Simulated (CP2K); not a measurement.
Runs of CP2K 2026.2 on TaC. It takes space group Fm-3m (No. 225, cubic). The conventional cell has a = 4.446 Å, b = 4.446 Å, c = 4.446 Å, α = 90.00°, β = 90.00°, γ = 90.00°. Ta (site symmetry m-3m) is surrounded by 6 C at 2.22 Å. C (site symmetry m-3m) is surrounded by 6 Ta at 2.22 Å. 

```tsv
level	potentials or basis	smearing	EPS_DEFAULT	points a segment of the path (NPOINTS)	bands added on the path	CUTOFF of the grids	gap on the mesh (eV)	pressure (GPa)
TB-mBJ	POTENTIAL_UZH Ta GTH-PBE-q13, C GTH-PBE-q4; TZVP-MOLOPT-PBE-GTH basis	fermi-dirac 0.0259 eV	1.0E-10	6	2	675 Ry	none	-
PBEsol	POTENTIAL_UZH Ta GTH-PBE-q13, C GTH-PBE-q4; TZVP-MOLOPT-PBE-GTH basis	fermi-dirac 0.01 eV	1.0E-10	6	6	450 Ry	none	-3.0
LDA	GTH_POTENTIALS Ta GTH-PADE-q13, C GTH-PADE-q4; TZVP-MOLOPT-PBE-GTH basis	fermi-dirac 0.05 eV	1.0E-10	6	6	450 Ry	none	-36.1
r2SCAN	POTENTIAL_UZH Ta GTH-SCAN-q13, C GTH-SCAN-q4; TZVP-MOLOPT-SCAN-GTH basis	fermi-dirac 0.1 eV	1.0E-9	10	6	675 Ry	none	(a)
```

Alike in all rows: task band structure; no spin polarisation; cell as given; k mesh 10 × 10 × 10.

Q: Estimate the missing entries.

A: (a) -0.9.

Caveats: spin-orbit coupling is left out, which moves the levels of the heavy elements; the basis of atomic orbitals isn't converged, which shifts pressures, moduli and gaps; the potentials were made for another functional, which shifts forces and pressure (some runs); this is a model potential without an energy functional, so only levels have meaning (some runs); the pressure on the cell as given is tens of GPa (some runs).

A k mesh can miss the band edges, and the runs leave out spin-orbit coupling on Ta.

A gap of «none» marks a metal or a gap under the smearing width.

Runs at the PBE level aren't shown here.

Wall times with 2 atoms in the input: PBEsol band structure, 86 s; LDA band structure, 87 s; r2SCAN band structure, 2.5 min; TB-mBJ band structure, 7.3 min. They ran on 2 threads of Arm Neoverse V1. Launch command: `OMP_NUM_THREADS=2 cp2k.psmp -i tac_bands.inp -o tac_bands.out`. Each time covers all that its run computed. The hosts were shared with other jobs, which can slow a run.
